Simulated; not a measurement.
## Relaxing MoW12S26

Level of theory: DFT PBE, scalar-relativistic, plane waves, PAW. Run with 420 eV cutoff, 2×2×2 k-mesh, shifted by half a step, Gaussian smearing of 0.01 eV, collinear spin.

What was changed: Mo on a W site (Wyckoff letter a), charge +0, atoms relaxed at the host's cell.

Spin-orbit coupling is left out, which matters for the bands and energies of heavy elements. The starting moments were lost, and the run ended without a moment.

In a supercell of 39 atoms the defect feels its periodic images.

Command:

```bash
dft run input.yaml --threads 4 --pin off --max-ram 10240MiB --backend cpu --events-out ev --progress --plain --runs-dir out
```

Input:

```yaml
crystal:
  lattice:
    - [-4.781620989, -4.601116942, 7.4744493696]
    - [6.375494652, -1.8404467768, 7.4744493696]
    - [-1.593873663, 6.4415637188, 7.4744493696]
  atoms:
    - { symbol: Mo, position: [0.6822059032, 0.0880622553, 0.2260270047], spin: 2.0 }
    - { symbol: W, position: [0.0006774491, 0.0006774491, 0.0006774491] }
    - { symbol: W, position: [0.4622159106, 0.3852928337, 0.1545236029] }
    - { symbol: W, position: [0.9237543722, 0.7699082183, 0.3083697568] }
    - { symbol: W, position: [0.3852928337, 0.1545236029, 0.4622159106] }
    - { symbol: W, position: [0.8468312953, 0.5391389876, 0.6160620645] }
    - { symbol: W, position: [0.7699082183, 0.3083697568, 0.9237543722] }
    - { symbol: W, position: [0.2314466799, 0.6929851414, 0.077600526] }
    - { symbol: W, position: [0.1545236029, 0.4622159106, 0.3852928337] }
    - { symbol: W, position: [0.6160620645, 0.8468312953, 0.5391389876] }
    - { symbol: W, position: [0.077600526, 0.2314466799, 0.6929851414] }
    - { symbol: W, position: [0.5391389876, 0.6160620645, 0.8468312953] }
    - { symbol: W, position: [0.3083697568, 0.9237543722, 0.7699082183] }
    - { symbol: S, position: [0.0963819626, 0.4809973472, 0.6348435011] }
    - { symbol: S, position: [0.4040742703, 0.4040742703, 0.4040742703] }
    - { symbol: S, position: [0.8656127318, 0.7886896549, 0.5579204241] }
    - { symbol: S, position: [0.3271511934, 0.1733050395, 0.711766578] }
    - { symbol: S, position: [0.7886896549, 0.5579204241, 0.8656127318] }
    - { symbol: S, position: [0.2502281165, 0.9425358088, 0.0194588857] }
    - { symbol: S, position: [0.1733050395, 0.711766578, 0.3271511934] }
    - { symbol: S, position: [0.6376769934, 0.087819389, 0.4821098872] }
    - { symbol: S, position: [0.5579204241, 0.8656127318, 0.7886896549] }
    - { symbol: S, position: [0.0194588857, 0.2502281165, 0.9425358088] }
    - { symbol: S, position: [0.4809973472, 0.6348435011, 0.0963819626] }
    - { symbol: S, position: [0.9303715627, 0.0218576335, 0.2533763318] }
    - { symbol: S, position: [0.7006801533, 0.3316007838, 0.1779241324] }
    - { symbol: S, position: [0.9562559729, 0.3408713575, 0.4947175114] }
    - { symbol: S, position: [0.2639482806, 0.2639482806, 0.2639482806] }
    - { symbol: S, position: [0.7254867421, 0.6485636652, 0.4177944344] }
    - { symbol: S, position: [0.1870252037, 0.0331790498, 0.5716405883] }
    - { symbol: S, position: [0.6485636652, 0.4177944344, 0.7254867421] }
    - { symbol: S, position: [0.1101021268, 0.8024098191, 0.879332896] }
    - { symbol: S, position: [0.0331790498, 0.5716405883, 0.1870252037] }
    - { symbol: S, position: [0.4945814258, 0.9593341621, 0.346351056] }
    - { symbol: S, position: [0.4177944344, 0.7254867421, 0.6485636652] }
    - { symbol: S, position: [0.879332896, 0.1101021268, 0.8024098191] }
    - { symbol: S, position: [0.3408713575, 0.4947175114, 0.9562559729] }
    - { symbol: S, position: [0.8132370287, 0.8850775286, 0.1076481913] }
    - { symbol: S, position: [0.5690727132, 0.1867957124, 0.0339850318] }
  host:
    lattice:
      - [1.593873663, 0.9202233884, 7.4744493696]
      - [-1.593873663, 0.9202233884, 7.4744493696]
      - [0.0, -1.8404467768, 7.4744493696]
    atoms:
      - { symbol: W, position: [0.0006774491, 0.0006774491, 0.0006774491] }
      - { symbol: S, position: [0.4040742703, 0.4040742703, 0.4040742703] }
      - { symbol: S, position: [0.2639482806, 0.2639482806, 0.2639482806] }
basis:
  ecutwfc: 420
  xc_grid: 2
kpoints:
  mp_grid: { grid: [2, 2, 2], shift: [0.5, 0.5, 0.5] }
hamiltonian:
  xc: pbe
scf:
  occupations: { method: gaussian, width: 0.01 }
output:
  forces: true
  stress: false
  eigenvalues: true
  populations: true
  charged_corrections:
    defect_position: [0.69298514, 0.07760053, 0.23144668]
    epsilon: [[11.5894, 0.0, 0.0], [0.0, 11.5894, 0.0], [0.0, 0.0, 3.2073]]
magnetization:
  spin_polarized: true
relax:
  adjacent_minimum: "off"
  f_tol: 0.025
  max_steps: 45
```

F is the free energy.

Steps:

```tsv
step	F − F(1) (eV)	largest force component (eV/Å)
1	0.0000	2.470
2	-0.3853	0.926
3	-0.4815	0.039
4	-0.4815	0.039
5	-0.4820	0.003
```

Relaxed structure:

```xyz
39
Lattice="-4.7816 -4.6011 7.4744 6.3755 -1.8404 7.4744 -1.5939 6.4416 7.4744" Properties=species:S:1:pos:R:3 pbc="T T T"
Mo   -3.1826   -1.8373    7.4900
W     0.0026    0.0070    0.0157
W     0.0034   -1.8417    7.4898
W     0.0060   -3.6824   14.9645
W    -1.5929    0.9250    7.4899
W    -1.5866   -0.9195   14.9643
W    -3.1787    1.8465   14.9643
W     3.1919   -1.8378    7.4900
W     1.5962    0.9230    7.4899
W     1.6039   -0.9166   14.9643
W     0.0067    3.6868    7.4901
W     0.0064    1.8426   14.9642
W     3.1935    1.8447   14.9645
S     1.5994    2.7638    9.0606
S     0.0013    0.0012    9.0595
S     0.0089   -1.8398   16.5341
S    -1.5877    2.7666    9.0607
S    -1.5862    0.9213   16.5349
S     4.7856   -2.7570    9.0612
S     3.1903    0.0022    9.0607
S    -3.1821    0.0050    9.0590
S     1.6003    0.9241   16.5355
S     0.0060    5.5289    9.0598
S     1.5993   -2.7590    9.0609
S    -4.7780   -2.7580    9.0592
S    -1.5872   -2.7588    9.0589
S    -3.1823   -1.8373   13.3937
S     0.0013    0.0014    5.9203
S     0.0089   -1.8401   13.3946
S    -1.5877    2.7667    5.9194
S    -1.5864    0.9213   13.3935
S     3.1920    3.6846   13.3934
S     3.1904    0.0022    5.9193
S     3.1934   -1.8355   13.3953
S     1.6005    0.9241   13.3931
S    -4.7759    0.9277   13.3949
S     0.0055    3.6827   13.3931
S     1.5974   -4.5986   13.3954
S    -1.5874   -2.7588    5.9209
```

The run converged. The run took 5.4 min on 4 threads of Oxide Virtual Turin-like Processor (Zen 5), with other jobs on the host, peak memory 3.8 GiB.